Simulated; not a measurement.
## Rb-85 nuclear quadrupole resonance in Rb₂WS₄

Cell: a COD entry whose atoms were relaxed with PBE, the cell held.

```cif
data_Rb2WS4
_symmetry_space_group_name_H-M 'Pnma'
_symmetry_Int_Tables_number 62
_cell_length_a 9.6254
_cell_length_b 7.0218
_cell_length_c 12.3761
_cell_angle_alpha 90.000
_cell_angle_beta 90.000
_cell_angle_gamma 90.000
loop_
_atom_site_label
_atom_site_type_symbol
_atom_site_symmetry_multiplicity
_atom_site_Wyckoff_symbol
_atom_site_fract_x
_atom_site_fract_y
_atom_site_fract_z
Rb1 Rb 4 c 0.4593 0.2500 0.1656
Rb5 Rb 4 c 0.6592 0.2500 0.6083
W W 4 c 0.2480 0.2500 0.5733
S13 S 4 c 0.2877 0.2500 0.3983
S17 S 8 d 0.3448 0.9967 0.6451
S25 S 4 c 0.0225 0.2500 0.6078
```

One atom of each set is listed.

The numbers come from a DFT calculation (PBE, plane waves and PAW, scalar-relativistic, 420 eV cutoff, Γ-centred 3×4×3 k-points, Fermi–Dirac smearing 0.02 eV).

Rb-85: I = 5/2, Q = 276.0 mb (year-2017 value). Static lattice, zero field.

Task: At which frequencies do the Rb-85 NQR lines lie?

Result: For I = 5/2 and η = 0 the lines are 3|C_Q|/20 and twice that; η pulls their ratio below 2. At large η the states mix, and weaker lines appear at sums of the main ones; lines under 5 % of the strongest are left out.

```tsv
site	atoms	V_zz (10²¹ V/m²)	C_Q (MHz)	η	line frequencies (MHz)
Rb1	4	-2.57	-17.2	0.20	2.69, 5.11
Rb5	4	0.61	4.07	0.98	1.06, 1.08, 2.14
```

Task: And for Rb-87 (I = 3/2, Q = 133.5 mb) on Rb1?

Result: C_Q scales with Q to -8.30 MHz, with lines at 4.18 MHz.

Without spin–orbit coupling (the program notes it for Rb) the gradients can shift by some per cent, and by up to a factor of two, as the program warns.

The run behind this (28 atoms in its input) took 4 min on one thread of Intel Xeon Platinum 8259CL (Skylake/Cascade Lake). Launch command: `dft run input.yaml --threads 1 --pin off --max-ram 3072MiB --backend cpu --events-out ev --progress --plain --runs-dir out`. The host was shared, and the program was a development build.
